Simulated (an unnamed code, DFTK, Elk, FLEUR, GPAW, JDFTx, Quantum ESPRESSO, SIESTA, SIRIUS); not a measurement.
Al: programs and potentials compared

```xyz
1
Lattice="0.0000 2.0248 2.0248 2.0248 0.0000 2.0248 2.0248 2.0248 0.0000" Properties=species:S:1:pos:R:3 pbc="T T T"
Al    0.0000    0.0000    0.0000
```

Alike in all runs: task equation of state; functional LDA; k mesh 11 × 11 × 11; occupations fermi-dirac, width 0.05 eV; no spin polarisation; no spin-orbit coupling. LDA stands for any of its common fits.

| program and potentials | plane-wave cutoff (eV) | notes | equilibrium volume (Å³/atom) | bulk modulus (GPa) |
| --- | --- | --- | --- | --- |
| Quantum ESPRESSO, GBRV 1.5 LDA | 612 | - | 15.83 | 85.0 |
| SIESTA, files PseudoDojo sr-lda-0.4.1-standard, DZP (energy shift 0.003 Ry) | - | atomic basis | 15.85 | 89.7 |
| SIRIUS, all-electron FP-LAPW, apw+lo standard | - | - | 15.83 | 85.2 |
| Elk, all-electron APW+lo, large basis | - | - | 15.83 | 85.2 |
| FLEUR, all-electron, FLAPW | - | - | 15.82 | 85.4 |
| SIESTA, files PseudoDojo sr-lda-0.4.1-standard, DZP (energy shift 0.002 Ry; radii capped at 9.5 bohr) | - | atomic basis | 15.89 | 90.0 |
| Quantum ESPRESSO, PseudoDojo 0.4.1 SR LDA standard | 599 | - | 15.77 | 85.2 |
| DFTK, PseudoDojo SR LDA 0.4.1 stringent (LDA) | 599 | - | 15.77 | 85.2 |
| JDFTx, PseudoDojo-SR-LDA-0.4.1-standard | 599 | - | 15.78 | 85.2 |
| GPAW, the program's PAW data sets (release 1.2.1) made for this functional | 600 | - | 15.86 | 85.7 |
| unnamed code, all-electron LAPW, scalar-relativistic | - | - | 15.83 | 85.3 |

The equilibrium volume spans 15.77 (DFTK, PseudoDojo SR LDA 0.4.1 stringent (LDA)) to 15.89 Å³/atom (SIESTA, files PseudoDojo sr-lda-0.4.1-standard, DZP (energy shift 0.002 Ry; radii capped at 9.5 bohr)), with all-electron results at 15.82 to 15.83. The bulk modulus spans 85.0 (Quantum ESPRESSO, GBRV 1.5 LDA) to 90.0 GPa (SIESTA, files PseudoDojo sr-lda-0.4.1-standard, DZP (energy shift 0.002 Ry; radii capped at 9.5 bohr)), with all-electron results at 85.2 to 85.4. The bulk modulus of SIESTA, files PseudoDojo sr-lda-0.4.1-standard, DZP (energy shift 0.003 Ry); SIESTA, files PseudoDojo sr-lda-0.4.1-standard, DZP (energy shift 0.002 Ry; radii capped at 9.5 bohr) lies far from the others; the cause wasn't traced. Rows in atomic bases carry the error of their basis and grid, which can be large. For a metal such a mesh isn't converged, which the comparison doesn't need.

The functional is the same throughout but for its coding, so the spread measures potentials, basis and numerics; runs on potential files found faulty are left out.

Wall-clock times, where recorded: LDA equation of state in the unnamed code, 17 s on one thread. Each time covers all that its run computed. The hosts were shared, and the unnamed code was a development build. The version of Quantum ESPRESSO was 7.5.
